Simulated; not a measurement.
## Elastic constants of MgPd: input and output

The calculation used an electronic-structure code, DFT PBEsol, scalar-relativistic, plane waves, PAW.

Launched with:
```bash
dft run input.yaml --threads 1 --pin off --max-ram 3072MiB --backend cpu --events-out ev --progress --plain --runs-dir out
```

Input (bare energies are in eV):
```yaml
crystal:
  lattice:
    - [3.1431162322, 0.0, 0.0]
    - [0.0, 3.1431162322, 0.0]
    - [0.0, 0.0, 3.1431162322]
  atoms:
    - { symbol: Mg, position: [0.0, 0.0, 0.0] }
    - { symbol: Pd, position: [0.5, 0.5, 0.5] }
basis:
  ecutwfc: 420
kpoints:
  mp_grid: { grid: [14, 14, 14] }
hamiltonian:
  xc: pbesol
scf:
  occupations: { method: fermi_dirac, width: 0.15 }
output:
  forces: true
  stress: true
  eigenvalues: true
elastic:
  mode: relaxed_ion
  amplitude: 0.005
```

From the output:
```
--- Elastic constants: 2 strain directions × 4 members + reference (group order 48) ---
  dense FFT box of the reference and of every strained cell: 24×24×24
  strains applied: 11, 23; error gains: componentwise 1.00 (the most a stress slope's error grows in a printed constant), spectral 1.73 (1 for all six strains in a standard setting)
  C = ∂σ_k/∂η_j (tension-positive GPa; Voigt order 11 22 33 23 13 12):
       104.944    103.551    103.551     -0.000     -0.000     -0.000
       103.551    104.944    103.551     -0.000     -0.000     -0.000
       103.551    103.551    104.944     -0.000     -0.000     -0.000
         0.000      0.000     -0.000     66.390      0.000     -0.000
         0.000      0.000     -0.000      0.000     66.390     -0.000
        -0.000     -0.000     -0.000      0.000      0.000     66.390
  reference stress σ⁰ (GPa):      0.000      0.000      0.000     -0.000     -0.000      0.000
  C* (energy form; C + prestress term) asymmetry max|C*_kj − C*_jk| = 4.263e-14 GPa — a small one proves nothing (zero by symmetry where the batch's group is 432, −43m or m−3m); a large one is finite-difference/SCF noise where every solve ...
  moduli (Voigt/Reuss/Hill, GPa): K = 104.02/104.02/104.02   G = 40.11/1.71/20.91   E = 58.80   ν = 0.406
  mechanically stable: yes (min eigenvalue of sym C = 1.39 GPa)
  strain η (Voigt 11):  stress-route row diagonal C_11 = 104.94 GPa, energy-path curvature d²(F+E_count+ΔE)/dδ²/Ω₀ = 104.93 GPa
    cells at ±δ against ±2δ: C11 105.02 and 105.27 GPa, apart by 0.23 % of the column's largest entry
         δ    σ_11 (GPa) F (eV) n_scf n_hpsi n_pw
    -1.000e-2      -1.0970       -8820.1261206       8   95936    624   relax 0 steps, max|allowed force component| 1.89e-29 eV/Å
    -5.000e-3      -0.5358       -8820.1269092       4   77152    624   relax 0 steps, max|allowed force component| 3.94e-31 eV/Å
     5.000e-3       0.5144       -8820.1269150       4   74519    624   relax 0 steps, max|allowed force component| 1.89e-29 eV/Å
     1.000e-2       1.0083       -8820.1261763       6   77413    627   relax 0 steps, max|allowed force component| 2.96e-31 eV/Å
  strain η (Voigt 23):  stress-route row diagonal C_44 = 66.39 GPa, energy-path curvature d²(F+E_count+ΔE)/dδ²/Ω₀ = 66.37 GPa
    cells at ±δ against ±2δ: C44 66.38 and 66.36 GPa, apart by 0.03 % of the column's largest entry
         δ    σ_23 (GPa) F (eV) n_scf n_hpsi n_pw
    -1.000e-2      -0.6636       -8820.1265229       6  138297    628   relax 0 steps, max|allowed force component| 2.82e-28 eV/Å
    -5.000e-3      -0.3319       -8820.1270056       4  120705    624   relax 0 steps, max|allowed force component| 1.27e-29 eV/Å
     5.000e-3       0.3319       -8820.1270056       4  118448    624   relax 0 steps, max|allowed force component| 1.25e-29 eV/Å
     1.000e-2       0.6636       -8820.1265229       6  127065    628   relax 0 steps, max|allowed force component| 2.70e-28 eV/Å
```

It took 2.1 min on 1 thread of Arm Neoverse N1 (shared host), peak memory 0.5 GiB.

In a metal, frequencies and elastic constants depend on the k mesh and the smearing, soft modes and shear constants most.

The least eigenvalue is 1.4 GPa; in a metal on this mesh the verdict on stability isn't firm within about 20 GPa or a tenth of the bulk modulus.